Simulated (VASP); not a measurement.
The system is CaCl2.

```xyz
6
Lattice="6.4052 0.0000 0.0000 0.0000 6.4052 0.0000 0.0000 0.0000 4.1843" Properties=species:S:1:pos:R:3 pbc="T T T"
Ca    0.0000    0.0000    0.0000
Ca    3.2026    3.2026    2.0922
Cl    1.2605    5.1447    2.0922
Cl    1.9421    1.9421    0.0000
Cl    5.1447    1.2605    2.0922
Cl    4.4631    4.4631    0.0000
```

The cell comes from a database or a generator and needn't be the stable form of this composition.

* Program: VASP 6.6.1
* Task: relaxation of cell and atoms
* Functional: vdW-DF2
* Potentials or basis: VASP PAW PBE potentials, release 64 (Ca_sv, Cl)
* Cutoff: 600 eV
* k mesh: 4 × 4 × 7
* Occupations: fermi-dirac, width 0.05 eV
* Spin: no spin polarisation

At the start: pressure 1.3 GPa; volume 28.61 Å³/atom.

Q: How do energy, volume and symmetry change on relaxing?

A: Over 7 steps the energy falls by 4.0 meV/atom and the volume is 29.59 Å³/atom (+3.4 %); space group P4_2/mnm (No. 136, to 0.05 Å).

Step by step:
```
step  energy change (eV)  largest force (eV/Å)  pressure (GPa)  volume (Å³)
   1              0.0000                0.0798            1.29       171.67
   2             -0.0235                0.0136            0.01       177.44
   3             -0.0235                0.0129            0.00       177.50
   4             -0.0236                0.0126            0.00       177.52
   5             -0.0239                0.0107            0.00       177.57
   6             -0.0239                0.0114            0.00       177.58
   7             -0.0239                0.0043           -0.01       177.55
```

Final structure:
```yaml
crystal:
  lattice:
    - [6.48822, 0.00000, 0.00000]
    - [0.00000, 6.48822, 0.00000]
    - [0.00000, 0.00000, 4.21754]
  atoms:
    - { symbol: Ca, position: [0.00000, 0.00000, 0.00000] }
    - { symbol: Ca, position: [0.50000, 0.50000, 0.50000] }
    - { symbol: Cl, position: [0.19766, 0.80234, 0.50000] }
    - { symbol: Cl, position: [0.30234, 0.30234, 0.00000] }
    - { symbol: Cl, position: [0.80234, 0.19766, 0.50000] }
    - { symbol: Cl, position: [0.69766, 0.69766, 0.00000] }
```

Caveat: the PAW data sets were made with another functional, which shifts forces and pressure a little.

Timing: the vdW-DF2 cell relaxation behind this (6 atoms in its input) took 18 min on one MPI rank of Intel Xeon Platinum 8259CL (Skylake/Cascade Lake). The command was `mpirun -np 1 vasp_std > vasp.out`. The host was shared with other jobs, which can slow a run.
